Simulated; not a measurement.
A crystal relaxed with r2SCAN has space group R-3:H (No. 148) and a = 7.700 Å, c = 7.907 Å.

```json
{"atom": "Xx", "site": "3b", "x": "0.0000", "y": "0.0000", "z": "0.5000"}
{"atom": "As", "site": "3a", "x": "0.0000", "y": "0.0000", "z": "0.0000"}
{"atom": "F", "site": "18f", "x": "0.7175", "y": "0.5374", "z": "0.4613"}
```

With r2SCAN the valence top lies at L and the conduction bottom at Γ, 6.78 eV higher; the smallest vertical gap, at Γ, is 6.81 eV. With HSE06 the valence top lies at L and the conduction bottom at Γ, 8.37 eV higher; the smallest vertical gap, at Γ, is 8.40 eV. The PBE gap is indirect, 5.92 eV (L to Γ), below the direct gap of 5.95 eV at Γ. Meshes: r2SCAN 6×6×6, HSE06 4×4×4, PBE 6×6×6. r2SCAN's ε∞ is 2.0 along all three axes, to this precision.

Problem. Which element is Xx?
A. K
B. Li
C. H
D. Cs

Solution. D. Xx is Cs: CsAsF6 (R-3) from a database of computed structures. Cs has 12 F at 3.12–3.26 Å; As has 6 F at 1.74 Å; F has 1 As at 1.74 Å and 2 Cs at 3.12–3.26 Å.

The values are computed, spin-unpolarised, and not measurements.

Spin-orbit coupling is left out.

The meshes of the hybrids are coarse, so their gaps aren't converged to the digits shown.

Run times: 7 timed runs behind this (inputs of 8 atoms) took 5.8 s to 1.8 min of wall time each (median 48 s), on 4 threads of Arm Neoverse V1. Among them: PBE band structure, 5.8 s; r2SCAN single point, 12 s; PBE relaxation, 27 s; r2SCAN relaxation, 48 s; HSE06 single point, 1.8 min. This isn't a like-for-like benchmark. The hosts were shared, so the times are rough. The program was a development build.
